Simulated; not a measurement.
## ZnPt3: strain energy, fitted

ZnPt3, Pm-3m, a = 3.875 Å. The structure is a COD entry; whether it is the stable form wasn't checked. The program: PBEsol, PAW, 420 eV, Γ-centred 14×14×14 mesh on 4 atoms, Gaussian smearing 0.10 eV; no spin polarisation. Series: equal strain along all axes, cell held, atoms fixed by symmetry; x is the strain in per cent. y is the free energy over the unstrained cell, V0 = 14.543 Å³/atom.

| x (%) | y (meV/atom) |
| --- | --- |
| -3.0 | ? |
| -2.0 | 43.85 |
| -1.0 | 10.52 |
| 0.0 | 0.00 |
| 1.0 | 9.55 |
| 2.0 | 36.73 |
| 3.0 | 79.31 |

Q: Fit y = c2 x² + c3 x³ to the other rows, turn c2 into a modulus, and predict the missing energy.

A: Least squares on the rows shown. y = 10.091 x² − 0.42924 x³. In eV per unit strain² c2 is 100.9; the stiffness is B for this strain (E = 9/2 B V0 ε², shape held): 2 × 100.9 × 160.2 / (9 × 14.543) = 247 GPa. At x = -3.0 the fit asked for gives 102.41 meV/atom. The run gave 103.02 meV/atom, so the fit is 0.61 meV/atom too low, 0.59 % of the span of the series, against an rms of 0.11 meV/atom on the fitted rows. The row lies outside the fitted range. With a term in x⁴ added, a fit to the same known rows predicts 103.36 meV/atom, a smaller miss on the other side.

Spin–orbit coupling is left out, which can shift energies with elements as heavy as these.

Time and hardware: 7 of the runs behind this (PBEsol single point; inputs of 4 atoms) needed 13 to 21 s of wall time each (median 17 s), on one thread of Arm Neoverse V1. Launch command: `dft run input.yaml --threads 1 --pin off --max-ram 2560MiB --backend cpu --events-out ev --progress --plain --runs-dir out`. The hosts were shared with other jobs. The program was a development build.
